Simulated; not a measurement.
# SnBi$_{3}$: how the plane-wave cutoff moves the results

Level of theory: DFT PBEsol, scalar-relativistic, plane waves, PAW.

```xyz
4
Lattice="-2.3506 2.3506 5.6640 2.3506 -2.3506 5.6640 2.3506 2.3506 -5.6640" Properties=species:S:1:pos:R:3 pbc="T T T"
Sn    0.0000    0.0000    0.0000
Bi    0.0000    0.0000    5.6640
Bi    2.3506    0.0000    2.8320
Bi    0.0000    2.3506    2.8320
```

| Item | Value |
| --- | --- |
| Γ-centred k-mesh | 12×12×12 |
| occupation rule | Gaussian smearing, 0.1 eV |
| spin treatment | unpolarised |
| valence charge of the PAW sets | Sn 14, Bi 15 |

The atoms are held and the plane-wave cutoff is swept. Energies are extrapolated to zero smearing and count from the reference run, 850 eV. The cell isn't necessarily relaxed at this level. Spin–orbit coupling is left out. Pressure is positive in compression and holds a correction for the finite cutoff (Pulay stress).

Times are rough; the reference took 65 s on 1 thread of Intel(R) Xeon(R) Platinum 8488C (Sapphire Rapids), with other jobs on the host, peak memory 1.6 GiB.

Problem. One run gave ΔE = 61104 meV/atom and P = -7.01 GPa. Which plane-wave cutoff did it use, of 150, 200, 250, 300, 350, 380, 420, 460, 520, 600, 700?

Solution. 150 eV. All runs:

| cutoff (eV) | ΔE (meV/atom) | P (GPa) | plane waves at Γ | wall time (s) |
| --- | --- | --- | --- | --- |
| 150 | 61104 | -7.01 | 543 | 8.4 |
| 200 | 7918 | -2.45 | 833 | 10 |
| 250 | 909 | -2.39 | 1091 | 13 |
| 300 | 75.0 | -2.56 | 1491 | 17 |
| 350 | 4.41 | -2.56 | 1865 | 18 |
| 380 | 2.03 | -2.57 | 2131 | 21 |
| 420 | 1.32 | -2.57 | 2435 | 27 |
| 460 | 0.63 | -2.57 | 2831 | 26 |
| 520 | 0.25 | -2.58 | 3397 | 32 |
| 600 | 0.14 | -2.58 | 4175 | 38 |
| 700 | 0.08 | -2.58 | 5257 | 64 |
| 850 | 0.00 | -2.58 | 7051 | 65 |